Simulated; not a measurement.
The system is CaZn2As2.

```
As Zn Ca
1.0
     4.16200    0.00000    0.00000
    -2.08100    3.60440    0.00000
     0.00000    0.00000    7.01000
As Zn Ca
2 2 1
Cartesian
  2.0810 1.2015 5.1993
  0.0000 2.4029 1.8107
  2.0810 1.2015 2.5916
  0.0000 2.4029 4.4184
  0.0000 0.0000 0.0000
```

* Program: an electronic-structure code
* Task: single point
* Functional: PBE
* Potentials or basis: built-in PAW
* Cutoff: 420 eV (not typed: the program's choice for these potentials)
* k mesh: 7 × 7 × 4
* Occupations: fermi-dirac, width 0.05 eV
* Spin: no spin polarisation

On this cell: pressure 1.0 GPa; largest force 0.073 eV/Å; band gap on the k mesh 0.44 eV, direct.

The same run follows on a disturbed copy (atoms moved at random, drawn with an rms of 0.05 Å):

```
CELL_PARAMETERS angstrom
4.16200 0.00000 0.00000
-2.08100 3.60440 0.00000
0.00000 0.00000 7.01000
ATOMIC_POSITIONS crystal
As 0.65237 0.31663 0.75165
As 0.33196 0.66773 0.26082
Zn 0.67640 0.32850 0.37089
Zn 0.33256 0.66760 0.62186
Ca 0.99885 0.99427 0.00281
```

Task: What does the disturbed cell give?

Result: The energy moves by +9.1 meV/atom; pressure 1.0 GPa; largest force 0.522 eV/Å; band gap on the k mesh 0.43 eV, direct.

Forces in eV/Å, atoms in the order of the input:
```
As   0.100  0.298 -0.332
As   0.252 -0.122 -0.169
Zn  -0.264  0.089  0.169
Zn  -0.022 -0.240  0.463
Ca  -0.066 -0.025 -0.132
```

Stress tensor (GPa, compression positive):
```
 0.91  0.26 -0.23
 0.26  1.24  0.11
-0.23  0.11  0.75
```

Caveats: odd divisions of the mesh miss points on the zone boundary, where band edges often lie, so the gap on the mesh can be too wide.

A k mesh can miss the band edges.

Run times: of two timed runs behind this (PBE single point; inputs of 5 atoms), the shorter took 3.9 s of wall time and the longer 16 s, on 2 threads of AMD EPYC 7B13 (Zen 3). Launch command: `dft run input.yaml --threads 2 --pin off --max-ram 5120MiB --backend cpu --events-out ev --progress --plain --runs-dir out`. The hosts were shared, so the times are rough. The program was a development build.
